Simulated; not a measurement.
Computed with an electronic-structure code, DFT PBE, scalar-relativistic, plane waves, PAW. Cutoff 420 eV, Γ-centred meshes of about 0.25 Å⁻¹ or finer for metals and 0.3 Å⁻¹ for insulators (2π included), Gaussian smearing. No spin polarisation.

Relaxed structures of YPO4, with energies over the first row. Coordination counts O atoms around P and Y (those within 1.25 times the shortest such distance or 1.15 times the sum of covalent radii).

```
#   form                 sites  V (Å³/atom)  coordination  ΔE (meV/atom)
1  I-42m      Y 2b; P 2a; O 8i         12.2      Y 8, P 4              0
2   Imma  Y 4b; P 4e; O 8i, 8h         12.3      Y 6, P 4             22
```

A further structure, relaxed alike:

```cif
data_structure
_symmetry_space_group_name_H-M 'I4_1/amd:1'
_symmetry_Int_Tables_number 141
_cell_length_a 6.9772
_cell_length_b 6.9772
_cell_length_c 6.0541
_cell_angle_alpha 90.000
_cell_angle_beta 90.000
_cell_angle_gamma 90.000
_cell_volume 294.72
loop_
_atom_site_label
_atom_site_type_symbol
_atom_site_symmetry_multiplicity
_atom_site_Wyckoff_symbol
_atom_site_fract_x
_atom_site_fract_y
_atom_site_fract_z
_atom_site_occupancy
Y1 Y 4 a 0.00000 0.50000 0.25000 1
P1 P 4 b 0.50000 0.00000 0.25000 1
O1 O 16 h 0.67408 0.00000 0.08922 1
```

**Question.** Where does it fall in the ranking, and at what energy?

**Answer.** It is the lowest, 80 meV/atom below row 1, with space group I4_1/amd (No. 141) and 12.3 Å³/atom; it is of the zircon type. Counting O atoms around P and Y, this cell and row 1 both have Y 8, P 4. Y is surrounded by 8 O at 2.34–2.39 Å and 2 P at 3.03 Å; P is surrounded by 4 O at 1.56 Å and 2 Y at 3.03 Å; O has 1 P at 1.56 Å and 2 Y at 2.34–2.39 Å.

With atoms moved at random, row 1 and the further cell came back. Row 2 had no clear such test and can be a saddle point. The further cell has the structure into which a cell as deposited in COD relaxes. Some types were kept out of the candidates beforehand, so the set may lack a known form.

Wall-clock times, where recorded: PBE cell relaxation (5 runs, 6 to 12 atoms), 88 s to 3.9 min each on one thread; PBE phonon run, 34 min on 3 threads. They ran on Arm Neoverse N1. Launch command of the longest: `dft run input.yaml --threads 3 --pin off --max-ram 7680MiB --backend cpu --events-out ev --progress --plain --runs-dir out`. This isn't a like-for-like benchmark. The hosts were shared with other jobs. The program was a development build.
